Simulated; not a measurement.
# GaP: Be on a Ga site

Computed with a plane-wave PAW code (scalar-relativistic, PAW set soft_2): PBE, collinear spin where a state has unpaired electrons to hold, 420 eV cutoff, k-mesh 2×2×2 shifted by half a step.

The relaxed host crystal (Kohn–Sham gap 1.58 eV over the whole zone):

```
Ga P
1.0
     0.00000    2.75256    2.75256
     2.75256    0.00000    2.75256
     2.75256    2.75256    0.00000
Ga P
1 1
Cartesian
  0.0000 0.0000 0.0000
  1.3763 1.3763 1.3763
```

Supercell of 32 atoms, rows of the matrix [[1,1,-3],[1,1,1],[1,-3,1]] times the cell vectors; Be on a Ga site at (0.000, 0.000, 0.000) in fractions of the cell above. Atoms are relaxed at the host's cell; charged cells sit in a uniform background.

Distances from the Be atom (Å), by shell of the perfect crystal:

```
shell  perfect crystal  charge 0  charge -1
  4 P             2.38      2.24       2.23
```

| charge | moment of the cell (μB) | moment on Be (μB) | gap of the cell on the mesh (eV) | carriers |
| --- | --- | --- | --- | --- |
| 0 | 1.00 | 0.02 | 0.00 | in a band of the host or near its edge |
| -1 | 0.00 | 0.00 | 2.25 | none in the bands |

On this mesh the host's own supercell has a gap of 2.30 eV.

At charge 0 a carrier lies in a band of the host or at its edge (levels aligned by the semicore states), so it isn't shown to be bound to the defect (semilocal functionals spread carriers too far and can miss a bound one), and no level is taken from that state.

No formation energy is given for the neutral state, since the neutral cell holds a carrier in a band.

No transition between neighbouring charges can be given. At the valence band top the charges 0 and -1 tie once band filling is counted. Lowest charge for a Fermi level at mid gap: -1, at the conduction band bottom: -1 (among the charges 0, -1). With the Fermi level at the valence band top the state -1 costs 0.93 eV, and 0.14 eV with the Fermi level at mid gap, which lies 0.79 eV above the valence band top; atoms are taken from and to the elements' standard states.

Relaxed cell at charge -1:

```
GaP Be_Ga charge -1
1.0
    -5.5051   -5.5051    5.5051
     5.5051    5.5051    5.5051
    -5.5051    5.5051   -5.5051
Be Ga P
1 15 16
Direct
  0.2500 0.5000 0.2500
  0.4986 0.5000 0.0049
  0.2500 0.7486 0.0049
  0.7500 0.5000 0.7500
  0.4951 0.7451 0.7437
  0.2500 0.0000 0.7500
  0.0049 0.5000 0.4986
  0.7437 0.7451 0.4951
  0.4951 0.9937 0.4951
  0.2500 0.2549 0.4986
  0.0049 0.7486 0.2500
  0.7500 0.0000 0.2500
  0.4986 0.2549 0.2500
  0.0014 0.0063 0.0014
  0.7563 0.2514 0.0014
  0.0014 0.2514 0.7563
  0.0164 0.2664 0.0164
  0.2500 0.2509 0.7492
  0.0009 0.5000 0.7492
  0.4991 0.2483 0.4991
  0.2500 0.5000 0.4836
  0.9983 0.7491 0.4991
  0.7492 0.2509 0.2500
  0.4836 0.5000 0.2500
  0.2500 0.7336 0.2500
  0.0009 0.9992 0.2500
  0.7492 0.5000 0.0009
  0.4991 0.7491 0.9983
  0.2500 0.9992 0.0009
  0.7508 0.7517 0.7508
  0.5017 0.0008 0.7508
  0.7508 0.0008 0.5017
```

Caveats: semilocal functionals make gaps too small, which shifts levels too; small supercell, so energies and levels can be off by tenths of an eV; the atoms kept the symmetry of the start, so a distorted state could lie lower; the program doubts the potential alignment, as is usual in cells this small.

Cost: 6 of the runs behind this took 1.5 to 95 s of wall time each (median 8.5 s), on 8 threads of Arm Neoverse N1. For example: PBE cell relaxation (2 atoms), 2.7 s; PBE single point (32 atoms), 7.3 s; PBE phonon run, 9.7 s; PBE relaxation (2 runs, 32 atoms), 24 to 95 s each. Launch command: `dft run input.yaml --threads 8 --pin off --max-ram 16384MiB --backend cpu --events-out ev --progress --plain --runs-dir out`. The times give a sense of scale, and aren't a controlled comparison. The machines were shared, so the times are rough. The program was a development build.
